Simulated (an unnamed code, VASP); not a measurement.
**CuO in VASP and in the unnamed code**

```
CELL_PARAMETERS angstrom
2.07061 -2.23969 0.00000
2.07061 2.23969 0.00000
0.00000 0.00000 5.15593
ATOMIC_POSITIONS crystal
Cu 0.50000 0.00000 0.00000
Cu 0.00000 0.50000 0.50000
O 0.50000 0.50000 0.25000
O 0.50000 0.50000 0.75000
```

Measurements of this composition are mostly on another form, of space group No. 15.

Alike in both runs: functional PBEsol; k mesh 7 × 7 × 5; occupations fermi-dirac, width 0.05 eV; no spin polarisation.

|  | VASP | unnamed code |
| --- | --- | --- |
| version | VASP 6.6.1 | unnamed code |
| potentials or method | VASP PAW PBE potentials, release 64 (Cu, O) | unnamed-code PAW |
| plane-wave cutoff (eV) | 520 | 420 |
| valence electrons in the cell | 34 | 50 |
| task | single point | band structure |

The unnamed code gave:

* gap on the k mesh at the Fermi level (eV): none
* pressure (GPa): -14.3
* largest component of the traceless stress (GPa): 1.47

Q: Which values does VASP return?

A: gap on the k mesh at the Fermi level (eV): none; pressure (GPa): -13.8; largest component of the traceless stress (GPa): 1.31.

A gap of «none» marks a metal or a gap that the smearing closes. The functional is the same, so the differences come from potentials, cutoffs and numerics. The two sets of potentials don't hold the same shells in valence.

Caveats: the run has no spin polarisation; semilocal functionals often make such compounds metallic where correlation or magnetic order opens a gap, which also shifts bond lengths; the PAW data sets were made with another functional, which shifts forces and pressure a little (VASP); the pressure holds a Pulay correction of +0.6 GPa for the finite cutoff (unnamed code); the PAW data sets come from PBE, with cores solved anew for the run's functional, which leaves a small shift of forces and pressure (unnamed code).

Run times:

|  | VASP | unnamed code |
| --- | --- | --- |
| wall time | not given | 19 s |
| run on | 1 core | 2 threads |
| processor | AMD EPYC 9R45 (Zen 5) | Intel Xeon at 2.5 GHz (Skylake/Cascade Lake) |
| launch command | `mpirun -np 1 vasp_std > vasp.out` | `dft run input.yaml --threads 2 --pin off --max-ram 5632MiB --backend cpu --events-out ev --progress --plain --runs-dir out` |

Each run was timed once on a host shared with other jobs, which can slow it. A time includes anything else that the run computed. The unnamed code was a development build. These times show the scale of the cost.
